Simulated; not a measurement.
## CaF2 with an F vacancy, one structure, two calculations

Cell: a supercell of CaF2 (space group Pnma) built from a Materials Project structure (computed, not necessarily an observed phase), with the ions relaxed around the defect (PBE).

Space group Cm (No. 8); a = 18.3346, b = 7.1272, c = 11.8582 Å, β = 130.30°.

| site | Wyckoff | site symmetry | x | y | z |
| --- | --- | --- | --- | --- | --- |
| Ca1 | 4b | 1 | 0.5671 | 0.7446 | 0.5676 |
| Ca2 | 4b | 1 | 0.0741 | 0.7472 | 0.0781 |
| Ca5 | 2a | m | 0.1748 | 0.5000 | 0.4329 |
| Ca6 | 2a | m | 0.6825 | 0.5000 | 0.9364 |
| Ca7 | 2a | m | 0.6808 | 0.5000 | 0.4306 |
| Ca8 | 2a | m | 0.6788 | 0.0000 | 0.9231 |
| Ca9 | 4b | 1 | 0.4357 | 0.7605 | 0.6885 |
| Ca10 | 4b | 1 | 0.4300 | 0.2514 | 0.1780 |
| Ca13 | 2a | m | 0.3143 | 0.5000 | 0.3040 |
| Ca14 | 2a | m | 0.3197 | 0.0000 | 0.8245 |
| Ca15 | 2a | m | 0.3252 | 0.0000 | 0.3271 |
| Ca16 | 2a | m | 0.8184 | 0.0000 | 0.8146 |
| F17 | 4b | 1 | 0.2139 | 0.7206 | 0.3319 |
| F18 | 4b | 1 | 0.7072 | 0.7466 | 0.8209 |
| F21 | 2a | m | 0.5446 | 0.5000 | 0.6817 |
| F22 | 2a | m | 0.0402 | 0.5000 | 0.1768 |
| F23 | 2a | m | 0.5355 | 0.0000 | 0.6758 |
| F24 | 2a | m | 0.5461 | 0.5000 | 0.1800 |
| F25 | 4b | 1 | 0.2903 | 0.7227 | 0.6377 |
| F26 | 4b | 1 | 0.2949 | 0.2443 | 0.1601 |
| F29 | 2a | m | 0.4569 | 0.5000 | 0.3432 |
| F30 | 2a | m | 0.4525 | 0.0000 | 0.8366 |
| F31 | 2a | m | 0.9599 | 0.5000 | 0.3533 |
| F32 | 2a | m | 0.4490 | 0.5000 | 0.8159 |
| F33 | 2a | m | 0.8401 | 0.5000 | 0.0361 |
| F34 | 2a | m | 0.3360 | 0.0000 | 0.5319 |
| F35 | 2a | m | 0.3373 | 0.5000 | 0.0330 |
| F36 | 4b | 1 | 0.4075 | 0.7300 | 0.4718 |
| F37 | 4b | 1 | 0.9128 | 0.7537 | 0.9605 |
| F40 | 2a | m | 0.1600 | 0.5000 | 0.1002 |
| F41 | 2a | m | 0.6669 | 0.5000 | 0.6101 |
| F42 | 2a | m | 0.1661 | 0.0000 | 0.1218 |
| F43 | 2a | m | 0.1577 | 0.5000 | 0.6111 |
| F44 | 4b | 1 | 0.5899 | 0.7482 | 0.8973 |
| F45 | 4b | 1 | 0.0858 | 0.7538 | 0.3898 |

One atom of each set is listed; the run and its k-mesh use a cell of 47 atoms with edges of 9.84, 9.84, 9.84 Å.

First run. Computed with an electronic-structure code: DFT, PBE, plane waves and PAW, scalar-relativistic, 420 eV cutoff, Γ-centred 3×3×3 k-points, Fermi–Dirac smearing 0.01 eV, cell charge +1.

```tsv
site	V_zz (10²¹ V/m²)	η
Ca5	2.70	0.37
Ca7	-2.44	0.27
Ca9	-2.88	0.79
Ca13	3.74	0.54
Ca14	-2.55	0.08
Ca15	-1.12	0.53
F21	-1.68	0.13
F25	1.76	0.53
F26	-1.44	0.20
F30	-0.85	0.06
F31	-1.86	0.12
F32	-2.15	0.62
F36	-1.73	0.19
F42	1.16	0.48
```

Second run. The same atoms and settings, except that the functional is r2SCAN and the cutoff is 500 eV.

(1) Given the first result, estimate the second.

Answers

(1) 

| site | V_zz | η | change of V_zz |
| --- | --- | --- | --- |
| Ca5 | 2.76 | 0.38 | +0.06 |
| Ca7 | -2.53 | 0.26 | -0.09 |
| Ca9 | -2.97 | 0.76 | -0.09 |
| Ca13 | 3.84 | 0.54 | +0.10 |
| Ca14 | -2.64 | 0.08 | -0.09 |
| Ca15 | -1.18 | 0.52 | -0.06 |
| F21 | -1.75 | 0.16 | -0.07 |
| F25 | 1.91 | 0.49 | +0.15 |
| F26 | -1.49 | 0.17 | -0.05 |
| F30 | -0.82 | 0.05 | +0.03 |
| F31 | -1.98 | 0.12 | -0.12 |
| F32 | -2.16 | 0.72 | -0.01 |
| F36 | -1.75 | 0.31 | -0.02 |
| F42 | 1.09 | 0.61 | -0.07 |

The largest change of V_zz is on F25, from 1.76 to 1.91. In per cent, |V_zz| changes by +2 to +5 on Ca, -6 to +8 on F (all sites that start above 0.5). The table leaves out 21 of the 35 sites, with |V_zz| up to 2.19; their tensors move by 0.10 at most along any direction. The statements above cover all sites.

The defect repeats with the cell of 47 atoms, so it feels its images: sites between two images don't show the values beside a lone defect, and zeros or small values of η there can come from the images' arrangement. Ca and F carry a gradient in the pure host already, so the values there aren't the defect's effect alone. A uniform background compensates the cell's charge.

Time and hardware: of two timed runs behind this (inputs of 47 atoms), the shorter took 3 min of wall time and the longer 4.2 min, on 4 threads of Arm Neoverse V1. Launch command: `dft run input.yaml --threads 4 --pin off --max-ram 8192MiB --backend cpu --events-out ev --progress --plain --runs-dir out`. The machines were shared with other jobs. The program was a development build.
